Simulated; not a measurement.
Predict the output of the script below (the Python package of the program (0.2.0)).

`pdos.py`
```python
# -*- coding: utf-8 -*-
import logging
import sys

import dft as az
import numpy as np

logging.basicConfig(stream=sys.stdout, format="%(name)s: %(message)s")
logger = logging.getLogger("gasb")
logger.setLevel(logging.INFO)

SETTINGS = {
    "cutoff": 470,
    "occupations": "cold",
    "smearing_width": 0.05,
    "kmesh": (6, 6, 4),
    "extra_bands": 14,
}


def main():
    cell = (
        az.Lattice.from_parameters(4.320519, 4.320519, 7.132965, alpha=90, beta=90, gamma=120)
        .space_group(186)
        .atom("Ga", (2 / 3, 1 / 3, 0.500683))
        .atom("Sb", (2 / 3, 1 / 3, 0.874217))
    )

    calculation = cell.calculation()
    calculation = calculation.basis(SETTINGS["cutoff"])
    calculation = calculation.occupations(SETTINGS["occupations"], width=SETTINGS["smearing_width"]).functional(az.Functional.LDA)
    calculation = calculation.kpoints(*SETTINGS["kmesh"])
    calculation = calculation.scf(extra_bands=SETTINGS["extra_bands"])
    calculation = calculation.density_of_states(projected=True, energy_step=0.05)
    res = calculation.run(threads=1)
    data = res.report

    dos = res.density_of_states()
    energy = np.asarray(dos.energies_ev) - dos.fermi_ev
    curves = {}
    for site in res.projected_density_of_states().sites:
        for shell in site.shells:
            weight = sum(np.sum(curve.g_bin_mean_per_ev, axis=0) for curve in shell.curves)
            name = f"{site.species} {shell.label}"
            curves[name] = curves.get(name, 0) + weight

    step = energy[1] - energy[0]
    windows = [(-6, -3), (-3, 0), (0, 6)]
    print("states by shell in windows of E - E_F (eV):", windows)
    for name, g in curves.items():
        print(f"{name:8s}", " ".join(f"{step * g[(energy >= a) & (energy < b)].sum():8.3f}" for a, b in windows))
    filled = (energy < 0) & (energy > -6)
    for name, g in curves.items():
        if g[filled].sum() * step > 0.5:
            logger.info(f"centre of {name}: {np.average(energy[filled], weights=g[filled]):.2f} eV")


if __name__ == "__main__":
    main()
```

```console
$ python pdos.py
states by shell in windows of E - E_F (eV): [(-6, -3), (-3, 0), (0, 6)]
Ga 4S       0.730    0.124    1.269
Ga 4P       0.895    2.236    5.294
Ga 3D       0.009    0.021    0.014
Sb 5S       0.309    0.071    0.909
Sb 5P       1.586    3.949    3.664
Sb 4D       0.003    0.005    0.013
gasb: centre of Ga 4S: -4.64 eV
gasb: centre of Ga 4P: -2.50 eV
gasb: centre of Sb 5P: -2.54 eV
```

Caveats:
- Cold and Methfessel-Paxton smearing aren't meant for a gap as narrow as their width.
- The gap on the mesh is very small: a semilocal functional closes or nearly closes the gap of many narrow semiconductors.
- This cell is a computed structure, which may not be the phase found in nature.
- Curves are summed over the cell's atoms. Only shells that the potentials hold have channels, so projections don't add up to the total, least of all where a shell is missing (p of most metals); heights and places of peaks move with the mesh.
- The computed bands are complete only to about 8.5 eV above the Fermi level; beyond that the density of states is undercounted.
- A band centre counts only the states inside the window taken.
- Wall time of the script: 13 s on 1 thread of Arm Neoverse V1, with other jobs on the host, peak memory 0.44 GiB.
